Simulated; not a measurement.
Method: DFT PBE, scalar-relativistic, plane waves, PAW. Settings: cutoff 420 eV, Γ-centred meshes spaced at most about 0.3 Å⁻¹ (2π included), Gaussian smearing. No spin polarisation.

All energies are static (0 K, no zero-point motion).

Two relaxed structures of BaS:

A.

```xyz
4
Lattice="4.4459 0.0000 0.0000 -2.2230 3.8503 0.0000 0.0000 0.0000 7.8053" Properties=species:S:1:pos:R:3 pbc="T T T"
Ba    0.0000    0.0000    0.0000
Ba    0.0000    0.0000    3.9026
S     0.0000    2.5669    1.9513
S     2.2230    1.2834    5.8540
```

B.

```xyz
2
Lattice="4.3655 0.0000 0.0000 -2.1827 3.7806 0.0000 0.0000 0.0000 3.9781" Properties=species:S:1:pos:R:3 pbc="T T T"
Ba    0.0000    0.0000    0.0000
S     0.0000    2.5204    1.9890
```

Question: Which is lower in energy, and by how much?

Answer: A is lower, by 36 meV/atom. A has the nickel arsenide type, space group P6_3/mmc (No. 194), 33.4 Å³/atom and a gap of 2.42 eV on its mesh; B has the tungsten carbide type, space group P-6m2 (No. 187), 32.8 Å³/atom and a gap of 2.04 eV. In A, Ba is surrounded by 6 S at 3.22 Å; around S lie 6 Ba at 3.22 Å. In B, around Ba lie 6 S at 3.21 Å; S has 6 Ba at 3.21 Å. Both come from invented guesses. Shaken at random and relaxed again, B came back. The lowest form computed isn't among them: it has the rock salt type, space group Fm-3m (No. 225), 33.2 Å³/atom, is reached from a cell as deposited in COD and lies 101 meV/atom below the best shown. Checks on B: no imaginary mode on a 3×3×4 q mesh.

Kohn–Sham gaps at this level usually fall short of measured ones. Cells without such a test can be saddle points. Some types were kept out of the candidates beforehand, so the set may lack a known form.
